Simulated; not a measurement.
Space group R3m:H (No. 160). a = 3.922 Å, b = 3.922 Å, c = 19.226 Å, α = 90.00°, β = 90.00°, γ = 120.00°
```csv
atom,site,symmetry,x,y,z
Ga,3a,3m,0.0000,0.0000,0.0025
Ga,3a,3m,0.3333,0.6667,0.1641
P,3a,3m,0.3333,0.6667,0.0416
As,3a,3m,0.6667,0.3333,0.2085
```

Equation of state of this Ga₂AsP structure (not necessarily the ground state), with shape and atoms relaxed at each volume where symmetry leaves them free. Level of theory: DFT PBEsol, scalar-relativistic, plane waves, PAW.

Plane waves to 420 eV, a k mesh through Γ of 12×12×12 on the computed 4-atom cell and Gaussian smearing (0.02 eV); no spin polarisation.

```
V (Å³/atom) E − E(largest V) (meV/atom) P (GPa) gap on mesh (eV)
     20.064                         4.17     5.46              1.16
     20.704                       -11.57     2.50              1.14
     21.345                       -16.44     0.00              0.96
     21.985                       -12.11    -2.11              0.75
     22.625                         0.00    -3.90              0.55
```

**Question.** Fit a third-order Birch–Murnaghan equation to E(V).

**Answer.** V0 = 21.35 Å³/atom, B0 = 76 GPa, B0' = 4.6.

Wall time of the runs with 4 atoms in the input, where recorded: PBEsol cell relaxation, 21 s on 4 threads; PBEsol fixed-volume relaxation (5 runs), 1.7 to 3.1 min each on one thread. They ran on various Arm Neoverse and Intel Xeon processors. Each time covers all that its run computed. The hosts were shared, and the program was a development build.
